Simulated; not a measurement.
A run on NbP₂ that went wrong

Intended: NbP₂, PBEsol, plane waves and PAW. The input:

```yaml
crystal:
  lattice:
    - [4.4440017392, -1.6518649596, 0.0]
    - [4.4440017392, 1.6518649596, 0.0]
    - [-3.6822424675, 0.0, 6.6228937678]
  atoms:
    - { symbol: Nb, position: [0.84014981, 0.84014981, 0.79883344], spin: 2.0 }
    - { symbol: Nb, position: [0.15985019, 0.15985019, 0.20116656] }
    - { symbol: P, position: [0.59729157, 0.59729157, 0.90151873] }
    - { symbol: P, position: [0.40270843, 0.40270843, 0.09848127] }
    - { symbol: P, position: [0.13267672, 0.13267672, 0.52639047] }
    - { symbol: P, position: [0.86732328, 0.86732328, 0.47360953] }
basis:
  ecutwfc: 420
kpoints:
  mp_grid: { grid: [12, 12, 6] }
hamiltonian:
  xc: pbesol
scf:
  occupations: { method: gaussian, width: 0.1 }
output:
  forces: true
  stress: true
  eigenvalues: true
  populations: true
magnetization:
  spin_polarized: false
```

Command:

```bash
dft run input.yaml --threads 1 --pin off --max-ram 2560MiB --backend cpu --events-out ev --progress --plain --runs-dir out
```

The program printed:

```text
Error: inconsistent input (magnetization.spin_polarized): false but per-atom `spin:`, `per_species`, `initial_magnetization`, `magnetic_field`, or `spin_locking` is set
```

**Question.** What is the cause?
A. Cartesian positions typed as fractional ones
B. A Hubbard U on a shell that the atom lacks
C. Starting moments without spin polarisation
D. A Hubbard U on a species that isn't in the cell
E. A key that the program doesn't know

**Answer.** C. Moments need two spin channels. The cure is the moments removed, as this run is meant to be without spin (a magnetic crystal would need spin polarisation switched on instead).

Fix:

```diff
 crystal:
   atoms:
-    - { symbol: Nb, position: [0.84014981, 0.84014981, 0.79883344], spin: 2.0 }
+    - { symbol: Nb, position: [0.84014981, 0.84014981, 0.79883344] }
-magnetization:
-  spin_polarized: false
```

The mended run converges, with a pressure of -5.49 GPa, a largest force of 0.319 eV/Å.

The mended run took 36 s on 1 thread of Intel(R) Xeon(R) Processor @ 2.70GHz, with other jobs on the host, peak memory 0.73 GiB.